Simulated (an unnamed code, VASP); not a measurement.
# Cross-check of InAs between VASP and the unnamed code, part 2 of 3

One calculation is typed for both programs; each brings its own data sets. How far apart do they land? The structure shown is the end of the unnamed-code relaxation below.

VASP 6.6.1 and the unnamed code.

So far: The structure; the unnamed code: relaxation, r2SCAN.

## 3. VASP: single point, r2SCAN

Level of this step: r2SCAN; plane waves and PAW (As, In_d) (VASP).

The same cell, functional, mesh and smearing now go to VASP, with its own data sets.

Lines of VASP's logs that name or quote its potential files are left out.

Contents of INCAR:

```
SYSTEM = InAs
PREC = Accurate
ENCUT = 550
EDIFF = 1E-06
NELM = 120
ISMEAR = 0
SIGMA = 0.01
LREAL = .FALSE.
ALGO = Normal
METAGGA = R2SCAN
LASPH = .TRUE.
NBANDS = 15
LORBIT = 11
LWAVE = .FALSE.
LCHARG = .FALSE.
ISIF = 2
ISYM = 2
GGA_COMPAT = .FALSE.
EFERMI = MIDGAP
LMIXTAU = .TRUE.
KPAR = 2
```

Contents of POSCAR:

```
InAs
1.0
    0.0000000000      3.0994458403      2.9320391948
    3.0994458403      0.0000000000      2.9320391948
    3.0994458403      3.0994458403      0.0000000000
As In
1 1
Direct
    0.7499965790      0.7499965790      0.7499893907
    0.9999965790      0.9999965790      0.9999893907
```

Contents of KPOINTS:

```
Points of the shifted mesh
1728
Reciprocal
 0.0416666667  0.0416666667  0.0416666667 1
 0.0416666667  0.0416666667  0.1250000000 1
 0.0416666667  0.0416666667  0.2083333333 1
 0.0416666667  0.0416666667  0.2916666667 1
 0.0416666667  0.0416666667  0.3750000000 1
 0.0416666667  0.0416666667  0.4583333333 1
 0.0416666667  0.0416666667  0.5416666667 1
 0.0416666667  0.0416666667  0.6250000000 1
 0.0416666667  0.0416666667  0.7083333333 1
 0.0416666667  0.0416666667  0.7916666667 1
 0.0416666667  0.0416666667  0.8750000000 1
 0.0416666667  0.0416666667  0.9583333333 1
 0.0416666667  0.1250000000  0.0416666667 1
 0.0416666667  0.1250000000  0.1250000000 1
 0.0416666667  0.1250000000  0.2083333333 1
 0.0416666667  0.1250000000  0.2916666667 1
 0.0416666667  0.1250000000  0.3750000000 1
 0.0416666667  0.1250000000  0.4583333333 1
 0.0416666667  0.1250000000  0.5416666667 1
 0.0416666667  0.1250000000  0.6250000000 1
 0.0416666667  0.1250000000  0.7083333333 1
 0.0416666667  0.1250000000  0.7916666667 1
 0.0416666667  0.1250000000  0.8750000000 1
 0.0416666667  0.1250000000  0.9583333333 1
 0.0416666667  0.2083333333  0.0416666667 1
 0.0416666667  0.2083333333  0.1250000000 1
 0.0416666667  0.2083333333  0.2083333333 1
 0.0416666667  0.2083333333  0.2916666667 1
 0.0416666667  0.2083333333  0.3750000000 1
 0.0416666667  0.2083333333  0.4583333333 1
 0.0416666667  0.2083333333  0.5416666667 1
 0.0416666667  0.2083333333  0.6250000000 1
 0.0416666667  0.2083333333  0.7083333333 1
 0.0416666667  0.2083333333  0.7916666667 1
 0.0416666667  0.2083333333  0.8750000000 1
 0.0416666667  0.2083333333  0.9583333333 1
 0.0416666667  0.2916666667  0.0416666667 1
 0.0416666667  0.2916666667  0.1250000000 1
 0.0416666667  0.2916666667  0.2083333333 1
 0.0416666667  0.2916666667  0.2916666667 1
 0.0416666667  0.2916666667  0.3750000000 1
 0.0416666667  0.2916666667  0.4583333333 1
 0.0416666667  0.2916666667  0.5416666667 1
 0.0416666667  0.2916666667  0.6250000000 1
 0.0416666667  0.2916666667  0.7083333333 1
 0.0416666667  0.2916666667  0.7916666667 1
 0.0416666667  0.2916666667  0.8750000000 1
 0.0416666667  0.2916666667  0.9583333333 1
 0.0416666667  0.3750000000  0.0416666667 1
 0.0416666667  0.3750000000  0.1250000000 1
 0.0416666667  0.3750000000  0.2083333333 1
 0.0416666667  0.3750000000  0.2916666667 1
 0.0416666667  0.3750000000  0.3750000000 1
 0.0416666667  0.3750000000  0.4583333333 1
 0.0416666667  0.3750000000  0.5416666667 1
 0.0416666667  0.3750000000  0.6250000000 1
 0.0416666667  0.3750000000  0.7083333333 1
 0.0416666667  0.3750000000  0.7916666667 1
 0.0416666667  0.3750000000  0.8750000000 1
 0.0416666667  0.3750000000  0.9583333333 1
 0.0416666667  0.4583333333  0.0416666667 1
 0.0416666667  0.4583333333  0.1250000000 1
 0.0416666667  0.4583333333  0.2083333333 1
 0.0416666667  0.4583333333  0.2916666667 1
 0.0416666667  0.4583333333  0.3750000000 1
 0.0416666667  0.4583333333  0.4583333333 1
 0.0416666667  0.4583333333  0.5416666667 1
 0.0416666667  0.4583333333  0.6250000000 1
 0.0416666667  0.4583333333  0.7083333333 1
 0.0416666667  0.4583333333  0.7916666667 1
 0.0416666667  0.4583333333  0.8750000000 1
 0.0416666667  0.4583333333  0.9583333333 1
 0.0416666667  0.5416666667  0.0416666667 1
 0.0416666667  0.5416666667  0.1250000000 1
 0.0416666667  0.5416666667  0.2083333333 1
 0.0416666667  0.5416666667  0.2916666667 1
 0.0416666667  0.5416666667  0.3750000000 1
 0.0416666667  0.5416666667  0.4583333333 1
 0.0416666667  0.5416666667  0.5416666667 1
 0.0416666667  0.5416666667  0.6250000000 1
 0.0416666667  0.5416666667  0.7083333333 1
 0.0416666667  0.5416666667  0.7916666667 1
 0.0416666667  0.5416666667  0.8750000000 1
 0.0416666667  0.5416666667  0.9583333333 1
 0.0416666667  0.6250000000  0.0416666667 1
 0.0416666667  0.6250000000  0.1250000000 1
 0.0416666667  0.6250000000  0.2083333333 1
 0.0416666667  0.6250000000  0.2916666667 1
 0.0416666667  0.6250000000  0.3750000000 1
 0.0416666667  0.6250000000  0.4583333333 1
 0.0416666667  0.6250000000  0.5416666667 1
 0.0416666667  0.6250000000  0.6250000000 1
 0.0416666667  0.6250000000  0.7083333333 1
 0.0416666667  0.6250000000  0.7916666667 1
 0.0416666667  0.6250000000  0.8750000000 1
 0.0416666667  0.6250000000  0.9583333333 1
 0.0416666667  0.7083333333  0.0416666667 1
 0.0416666667  0.7083333333  0.1250000000 1
 0.0416666667  0.7083333333  0.2083333333 1
 0.0416666667  0.7083333333  0.2916666667 1
 0.0416666667  0.7083333333  0.3750000000 1
 0.0416666667  0.7083333333  0.4583333333 1
 0.0416666667  0.7083333333  0.5416666667 1
 0.0416666667  0.7083333333  0.6250000000 1
 0.0416666667  0.7083333333  0.7083333333 1
 0.0416666667  0.7083333333  0.7916666667 1
 0.0416666667  0.7083333333  0.8750000000 1
 0.0416666667  0.7083333333  0.9583333333 1
 0.0416666667  0.7916666667  0.0416666667 1
 0.0416666667  0.7916666667  0.1250000000 1
 0.0416666667  0.7916666667  0.2083333333 1
 0.0416666667  0.7916666667  0.2916666667 1
[... 1390 lines left out ...]
 0.8750000000  0.4583333333  0.1250000000 1
 0.8750000000  0.4583333333  0.2083333333 1
 0.8750000000  0.4583333333  0.2916666667 1
 0.8750000000  0.4583333333  0.3750000000 1
 0.8750000000  0.4583333333  0.4583333333 1
 0.8750000000  0.4583333333  0.5416666667 1
 0.8750000000  0.4583333333  0.6250000000 1
 0.8750000000  0.4583333333  0.7083333333 1
 0.8750000000  0.4583333333  0.7916666667 1
 0.8750000000  0.4583333333  0.8750000000 1
 0.8750000000  0.4583333333  0.9583333333 1
 0.8750000000  0.5416666667  0.0416666667 1
 0.8750000000  0.5416666667  0.1250000000 1
 0.8750000000  0.5416666667  0.2083333333 1
 0.8750000000  0.5416666667  0.2916666667 1
 0.8750000000  0.5416666667  0.3750000000 1
 0.8750000000  0.5416666667  0.4583333333 1
 0.8750000000  0.5416666667  0.5416666667 1
 0.8750000000  0.5416666667  0.6250000000 1
 0.8750000000  0.5416666667  0.7083333333 1
 0.8750000000  0.5416666667  0.7916666667 1
 0.8750000000  0.5416666667  0.8750000000 1
 0.8750000000  0.5416666667  0.9583333333 1
 0.8750000000  0.6250000000  0.0416666667 1
 0.8750000000  0.6250000000  0.1250000000 1
 0.8750000000  0.6250000000  0.2083333333 1
 0.8750000000  0.6250000000  0.2916666667 1
 0.8750000000  0.6250000000  0.3750000000 1
 0.8750000000  0.6250000000  0.4583333333 1
 0.8750000000  0.6250000000  0.5416666667 1
 0.8750000000  0.6250000000  0.6250000000 1
 0.8750000000  0.6250000000  0.7083333333 1
 0.8750000000  0.6250000000  0.7916666667 1
 0.8750000000  0.6250000000  0.8750000000 1
 0.8750000000  0.6250000000  0.9583333333 1
 0.8750000000  0.7083333333  0.0416666667 1
 0.8750000000  0.7083333333  0.1250000000 1
 0.8750000000  0.7083333333  0.2083333333 1
 0.8750000000  0.7083333333  0.2916666667 1
 0.8750000000  0.7083333333  0.3750000000 1
 0.8750000000  0.7083333333  0.4583333333 1
 0.8750000000  0.7083333333  0.5416666667 1
 0.8750000000  0.7083333333  0.6250000000 1
 0.8750000000  0.7083333333  0.7083333333 1
 0.8750000000  0.7083333333  0.7916666667 1
 0.8750000000  0.7083333333  0.8750000000 1
 0.8750000000  0.7083333333  0.9583333333 1
 0.8750000000  0.7916666667  0.0416666667 1
 0.8750000000  0.7916666667  0.1250000000 1
 0.8750000000  0.7916666667  0.2083333333 1
 0.8750000000  0.7916666667  0.2916666667 1
 0.8750000000  0.7916666667  0.3750000000 1
 0.8750000000  0.7916666667  0.4583333333 1
 0.8750000000  0.7916666667  0.5416666667 1
 0.8750000000  0.7916666667  0.6250000000 1
 0.8750000000  0.7916666667  0.7083333333 1
 0.8750000000  0.7916666667  0.7916666667 1
 0.8750000000  0.7916666667  0.8750000000 1
 0.8750000000  0.7916666667  0.9583333333 1
 0.8750000000  0.8750000000  0.0416666667 1
 0.8750000000  0.8750000000  0.1250000000 1
 0.8750000000  0.8750000000  0.2083333333 1
 0.8750000000  0.8750000000  0.2916666667 1
 0.8750000000  0.8750000000  0.3750000000 1
 0.8750000000  0.8750000000  0.4583333333 1
 0.8750000000  0.8750000000  0.5416666667 1
 0.8750000000  0.8750000000  0.6250000000 1
 0.8750000000  0.8750000000  0.7083333333 1
 0.8750000000  0.8750000000  0.7916666667 1
 0.8750000000  0.8750000000  0.8750000000 1
 0.8750000000  0.8750000000  0.9583333333 1
 0.8750000000  0.9583333333  0.0416666667 1
 0.8750000000  0.9583333333  0.1250000000 1
 0.8750000000  0.9583333333  0.2083333333 1
 0.8750000000  0.9583333333  0.2916666667 1
 0.8750000000  0.9583333333  0.3750000000 1
 0.8750000000  0.9583333333  0.4583333333 1
 0.8750000000  0.9583333333  0.5416666667 1
 0.8750000000  0.9583333333  0.6250000000 1
 0.8750000000  0.9583333333  0.7083333333 1
 0.8750000000  0.9583333333  0.7916666667 1
 0.8750000000  0.9583333333  0.8750000000 1
 0.8750000000  0.9583333333  0.9583333333 1
 0.9583333333  0.0416666667  0.0416666667 1
 0.9583333333  0.0416666667  0.1250000000 1
 0.9583333333  0.0416666667  0.2083333333 1
 0.9583333333  0.0416666667  0.2916666667 1
 0.9583333333  0.0416666667  0.3750000000 1
 0.9583333333  0.0416666667  0.4583333333 1
 0.9583333333  0.0416666667  0.5416666667 1
 0.9583333333  0.0416666667  0.6250000000 1
 0.9583333333  0.0416666667  0.7083333333 1
 0.9583333333  0.0416666667  0.7916666667 1
 0.9583333333  0.0416666667  0.8750000000 1
 0.9583333333  0.0416666667  0.9583333333 1
 0.9583333333  0.1250000000  0.0416666667 1
 0.9583333333  0.1250000000  0.1250000000 1
 0.9583333333  0.1250000000  0.2083333333 1
 0.9583333333  0.1250000000  0.2916666667 1
 0.9583333333  0.1250000000  0.3750000000 1
 0.9583333333  0.1250000000  0.4583333333 1
 0.9583333333  0.1250000000  0.5416666667 1
 0.9583333333  0.1250000000  0.6250000000 1
 0.9583333333  0.1250000000  0.7083333333 1
 0.9583333333  0.1250000000  0.7916666667 1
 0.9583333333  0.1250000000  0.8750000000 1
 0.9583333333  0.1250000000  0.9583333333 1
 0.9583333333  0.2083333333  0.0416666667 1
 0.9583333333  0.2083333333  0.1250000000 1
 0.9583333333  0.2083333333  0.2083333333 1
 0.9583333333  0.2083333333  0.2916666667 1
 0.9583333333  0.2083333333  0.3750000000 1
 0.9583333333  0.2083333333  0.4583333333 1
 0.9583333333  0.2083333333  0.5416666667 1
 0.9583333333  0.2083333333  0.6250000000 1
 0.9583333333  0.2083333333  0.7083333333 1
 0.9583333333  0.2083333333  0.7916666667 1
 0.9583333333  0.2083333333  0.8750000000 1
 0.9583333333  0.2083333333  0.9583333333 1
 0.9583333333  0.2916666667  0.0416666667 1
 0.9583333333  0.2916666667  0.1250000000 1
 0.9583333333  0.2916666667  0.2083333333 1
 0.9583333333  0.2916666667  0.2916666667 1
 0.9583333333  0.2916666667  0.3750000000 1
 0.9583333333  0.2916666667  0.4583333333 1
 0.9583333333  0.2916666667  0.5416666667 1
 0.9583333333  0.2916666667  0.6250000000 1
 0.9583333333  0.2916666667  0.7083333333 1
 0.9583333333  0.2916666667  0.7916666667 1
 0.9583333333  0.2916666667  0.8750000000 1
 0.9583333333  0.2916666667  0.9583333333 1
 0.9583333333  0.3750000000  0.0416666667 1
 0.9583333333  0.3750000000  0.1250000000 1
 0.9583333333  0.3750000000  0.2083333333 1
 0.9583333333  0.3750000000  0.2916666667 1
 0.9583333333  0.3750000000  0.3750000000 1
 0.9583333333  0.3750000000  0.4583333333 1
 0.9583333333  0.3750000000  0.5416666667 1
 0.9583333333  0.3750000000  0.6250000000 1
 0.9583333333  0.3750000000  0.7083333333 1
 0.9583333333  0.3750000000  0.7916666667 1
 0.9583333333  0.3750000000  0.8750000000 1
 0.9583333333  0.3750000000  0.9583333333 1
 0.9583333333  0.4583333333  0.0416666667 1
 0.9583333333  0.4583333333  0.1250000000 1
 0.9583333333  0.4583333333  0.2083333333 1
 0.9583333333  0.4583333333  0.2916666667 1
 0.9583333333  0.4583333333  0.3750000000 1
 0.9583333333  0.4583333333  0.4583333333 1
 0.9583333333  0.4583333333  0.5416666667 1
 0.9583333333  0.4583333333  0.6250000000 1
 0.9583333333  0.4583333333  0.7083333333 1
 0.9583333333  0.4583333333  0.7916666667 1
 0.9583333333  0.4583333333  0.8750000000 1
 0.9583333333  0.4583333333  0.9583333333 1
 0.9583333333  0.5416666667  0.0416666667 1
 0.9583333333  0.5416666667  0.1250000000 1
 0.9583333333  0.5416666667  0.2083333333 1
 0.9583333333  0.5416666667  0.2916666667 1
 0.9583333333  0.5416666667  0.3750000000 1
 0.9583333333  0.5416666667  0.4583333333 1
 0.9583333333  0.5416666667  0.5416666667 1
 0.9583333333  0.5416666667  0.6250000000 1
 0.9583333333  0.5416666667  0.7083333333 1
 0.9583333333  0.5416666667  0.7916666667 1
 0.9583333333  0.5416666667  0.8750000000 1
 0.9583333333  0.5416666667  0.9583333333 1
 0.9583333333  0.6250000000  0.0416666667 1
 0.9583333333  0.6250000000  0.1250000000 1
 0.9583333333  0.6250000000  0.2083333333 1
 0.9583333333  0.6250000000  0.2916666667 1
 0.9583333333  0.6250000000  0.3750000000 1
 0.9583333333  0.6250000000  0.4583333333 1
 0.9583333333  0.6250000000  0.5416666667 1
 0.9583333333  0.6250000000  0.6250000000 1
 0.9583333333  0.6250000000  0.7083333333 1
 0.9583333333  0.6250000000  0.7916666667 1
 0.9583333333  0.6250000000  0.8750000000 1
 0.9583333333  0.6250000000  0.9583333333 1
 0.9583333333  0.7083333333  0.0416666667 1
 0.9583333333  0.7083333333  0.1250000000 1
 0.9583333333  0.7083333333  0.2083333333 1
 0.9583333333  0.7083333333  0.2916666667 1
 0.9583333333  0.7083333333  0.3750000000 1
 0.9583333333  0.7083333333  0.4583333333 1
 0.9583333333  0.7083333333  0.5416666667 1
 0.9583333333  0.7083333333  0.6250000000 1
 0.9583333333  0.7083333333  0.7083333333 1
 0.9583333333  0.7083333333  0.7916666667 1
 0.9583333333  0.7083333333  0.8750000000 1
 0.9583333333  0.7083333333  0.9583333333 1
 0.9583333333  0.7916666667  0.0416666667 1
 0.9583333333  0.7916666667  0.1250000000 1
 0.9583333333  0.7916666667  0.2083333333 1
 0.9583333333  0.7916666667  0.2916666667 1
 0.9583333333  0.7916666667  0.3750000000 1
 0.9583333333  0.7916666667  0.4583333333 1
 0.9583333333  0.7916666667  0.5416666667 1
 0.9583333333  0.7916666667  0.6250000000 1
 0.9583333333  0.7916666667  0.7083333333 1
 0.9583333333  0.7916666667  0.7916666667 1
 0.9583333333  0.7916666667  0.8750000000 1
 0.9583333333  0.7916666667  0.9583333333 1
 0.9583333333  0.8750000000  0.0416666667 1
 0.9583333333  0.8750000000  0.1250000000 1
 0.9583333333  0.8750000000  0.2083333333 1
 0.9583333333  0.8750000000  0.2916666667 1
 0.9583333333  0.8750000000  0.3750000000 1
 0.9583333333  0.8750000000  0.4583333333 1
 0.9583333333  0.8750000000  0.5416666667 1
 0.9583333333  0.8750000000  0.6250000000 1
 0.9583333333  0.8750000000  0.7083333333 1
 0.9583333333  0.8750000000  0.7916666667 1
 0.9583333333  0.8750000000  0.8750000000 1
 0.9583333333  0.8750000000  0.9583333333 1
 0.9583333333  0.9583333333  0.0416666667 1
 0.9583333333  0.9583333333  0.1250000000 1
 0.9583333333  0.9583333333  0.2083333333 1
 0.9583333333  0.9583333333  0.2916666667 1
 0.9583333333  0.9583333333  0.3750000000 1
 0.9583333333  0.9583333333  0.4583333333 1
 0.9583333333  0.9583333333  0.5416666667 1
 0.9583333333  0.9583333333  0.6250000000 1
 0.9583333333  0.9583333333  0.7083333333 1
 0.9583333333  0.9583333333  0.7916666667 1
 0.9583333333  0.9583333333  0.8750000000 1
 0.9583333333  0.9583333333  0.9583333333 1
```

Potentials, in the order of the species: As and In_d (PBE family, release 64).

On the command line:

```sh
> mpirun -np 2 vasp_std
```

The log of the run:

```text
[banner, memory and clock lines left out]
running    2 mpi-ranks, on    1 nodes
 distrk:  each k-point on    1 cores,    2 groups
 distr:  one band on    1 cores,    1 groups

 POSCAR found type information on POSCAR AsIn
 POSCAR found :  2 types and       2 ions
|                                                                             |
|               ----> ADVICE to this user running VASP <----                  |
|                                                                             |
|     You enforced a specific xc type in the INCAR file but a different       |
|     [... a line on the potential file left out ...]
|     I HOPE YOU KNOW WHAT YOU ARE DOING!                                     |
|                                                                             |

 LDA part: xc-table for (None), standard interpolation
 POSCAR, INCAR and KPOINTS ok, starting setup
 FFT: planning ... GRIDC
 FFT: planning ... GRID_SOFT
 FFT: planning ... GRID
 WAVECAR not read
 entering main loop
       N       E                     dE             d eps       ncg     rms          rms(c)
DAV:   1     0.859860162718E+02    0.85986E+02   -0.88562E+03 52011   0.137E+03
DAV:   2    -0.330730024906E+02   -0.11906E+03   -0.11453E+03 56474   0.319E+02
DAV:   3    -0.412192817899E+02   -0.81463E+01   -0.80989E+01 66421   0.837E+01
DAV:   4    -0.414375544703E+02   -0.21827E+00   -0.21819E+00 65318   0.150E+01
DAV:   5    -0.414478948178E+02   -0.10340E-01   -0.10340E-01 78657   0.270E+00    0.601E+00
DAV:   6    -0.380112498969E+02    0.34366E+01   -0.19957E+00 64349   0.321E+01    0.309E+00
DAV:   7    -0.380143681168E+02   -0.31182E-02   -0.62691E-01 56026   0.109E+01    0.152E+00
DAV:   8    -0.379896740417E+02    0.24694E-01   -0.37139E-01 51952   0.712E+00    0.108E+00
DAV:   9    -0.379984574539E+02   -0.87834E-02   -0.20580E-02 68689   0.154E+00    0.833E-01
DAV:  10    -0.380060839706E+02   -0.76265E-02   -0.14432E-01 52008   0.382E+00    0.410E-01
DAV:  11    -0.380464052481E+02   -0.40321E-01   -0.32859E-02 51840   0.176E+00    0.289E-01
DAV:  12    -0.380474219481E+02   -0.10167E-02   -0.55288E-03 54038   0.770E-01    0.229E-01
DAV:  13    -0.380465160052E+02    0.90594E-03   -0.24022E-03 54850   0.622E-01    0.735E-02
DAV:  14    -0.380485674394E+02   -0.20514E-02   -0.13258E-03 54031   0.361E-01    0.401E-02
DAV:  15    -0.380486683895E+02   -0.10095E-03   -0.14391E-04 69928   0.135E-01    0.306E-02
DAV:  16    -0.380486676425E+02    0.74702E-06   -0.17737E-05 57545   0.404E-02    0.261E-02
DAV:  17    -0.380486549786E+02    0.12664E-04   -0.58335E-06 58245   0.219E-02    0.216E-02
DAV:  18    -0.380486564835E+02   -0.15049E-05   -0.20472E-05 62120   0.399E-02    0.700E-03
DAV:  19    -0.380486619728E+02   -0.54893E-05   -0.20368E-05 56971   0.399E-02    0.661E-03
DAV:  20    -0.380486624949E+02   -0.52212E-06   -0.47603E-07 54095   0.631E-03
   1 F= -.38048662E+02 E0= -.38048662E+02  d E =0.000000E+00
```

(Part 2 of 3 ends here.)

[Lines on the potential files, build, host, timing and source positions are cut from VASP's logs without a mark.]

[Logs are printed without paths, hosts, clocks, repeated set-up lines and the standing remarks that a program may print on its own settings, such as how far it seeks lower states.]

[Hosts, paths, dates, database ids (printed as entryN), source tags and the programs' standing remarks are cut or masked in the printed files.]

[VASP runs that did not converge can be left out without a line of their own.]
